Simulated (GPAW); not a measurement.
## MnSe: changing the starting magnetic order

```
Se Mn
1.0
     0.00000    5.46858    5.46858
     2.73429    0.00000    2.73429
     2.73429    2.73429    0.00000
Se Mn
2 2
Direct
  0.25000 0.50000 0.50000
  0.75000 0.50000 0.50000
  0.00000 0.00000 0.00000
  0.50000 0.00000 0.00000
```

The cell is a database's computed one, not the measured one.

Kept alike: task single point; functional PBEsol; k mesh 8 × 8 × 8; occupations fermi-dirac, width 0.05 eV. Program: GPAW, PAW data sets generated for this functional, cutoff 600 eV. The mesh is that of the run's cell of 4 atoms. No spin-orbit coupling.

| run | band gap (eV) | largest site moment (μB) | moment of the cell (μB) | free energy over the lowest row (meV/atom) |
| --- | --- | --- | --- | --- |
| A | 0.05 or less | 0.00 | 0.00 | 1158.75 |
| B | 0.05 or less | 4.14 | 9.37 | 50.71 |
| C | 0.617 | 4.09 | 0.00 | 0.00 |

Spin-orbit coupling, left out here, moves the band edges of heavy atoms and can close or invert small gaps. Moments of the cell are magnitudes, and a label names the start alone. The runs hold the magnetic state that their start led to, which needn't be the lowest. The row without spin has no moments by construction. Site moments count inside each atom's sphere or projector. A gap read on the mesh alone can miss an edge between its points.

Q: The runs differ in the starting magnetic order alone: afm; fm; nm. Which run is which?

A: Run A is nm; run B is fm; run C is afm. The band gap runs from 0.05 or less (fm; nm) to 0.617 eV (afm). The largest site moment runs from 0.00 (nm) to 4.14 μB (fm). The moment of the cell runs from 0.00 (afm; nm) to 9.37 μB (fm). The free energy is lowest at afm, and 1158.75 meV an atom higher at nm.

Cost: 3 timed runs behind this (PBEsol single point; inputs of 4 atoms) took 5.2 to 8.8 min of wall time each, on one thread of AMD EPYC 7R43 (Zen 3). The hosts were shared with other jobs, which can slow a run.
